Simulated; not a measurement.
This run on Nb3B4 needs a look.

The input input.yaml:

```yaml
crystal:
  lattice:
    - [-1.5685, 1.6525, 7.41]
    - [1.5685, -1.6525, 7.41]
    - [1.5685, 1.6525, -7.41]
  atoms:
    - { symbol: Nb, position: [0.0, 0.5, 0.5] }
    - { symbol: Nb, position: [0.82, 0.82, 0.0] }
    - { symbol: Nb, position: [0.18, 0.18, 0.0] }
    - { symbol: B, position: [0.624, 0.624, 0.0] }
    - { symbol: B, position: [0.376, 0.376, 0.0] }
    - { symbol: B, position: [0.556, 0.056, 0.5] }
    - { symbol: B, position: [0.444, 0.944, 0.5] }
hamiltonian:
  XC: pbesol
  pseudopotentials: { kind: paw }
kpoints:
  mp_grid: { grid: [12, 12, 12] }
scf:
  occupations: { method: fermi_dirac, width: 0.05 }
  max_iter: 100
output:
  forces: true
  stress: true
  eigenvalues: true
relax:
  f_tol: 0.01
  max_steps: 40
  cell: { stress_tol: 0.05 }
```

Potentials or basis: built-in PAW.

The run is started by

```console
$ dft run input.yaml --threads 4 --pin off --max-ram 11264MiB --backend cpu --events-out ev --progress --plain --runs-dir out
```

Output:

```text
Error: YAML parse error: error: line 15 column 3: unknown field `XC`, expected one of xc, dispersion, noncollinear_xc, pseudopotentials, hubbard, deformation_potential_offset, integrals
  --> <input>:15:3
   |
13 |     - { symbol: B, position: [0.444, 0.944, 0.5] }
14 | hamiltonian:
15 |   XC: pbesol
   |   ^ unknown field `XC`, expected one of xc, dispersion, noncollinear_xc, pseudopotentials, hubbard, deformation_potential_offset, integrals
16 |   pseudopotentials: { kind: paw }
17 | kpoints:
   |
```

**Question.** What happened, and what is wrong with the input?

**Answer.** The program refused the input. The input holds a flaw that was put in on purpose: a misspelt key (hamiltonian.xc = XC).

A sound run on the same cell differs in these lines of the main input:
```diff
@@ -15 +15 @@
-  XC: pbesol
+  xc: pbesol
@@ -21 +20,0 @@
-  max_iter: 100
```
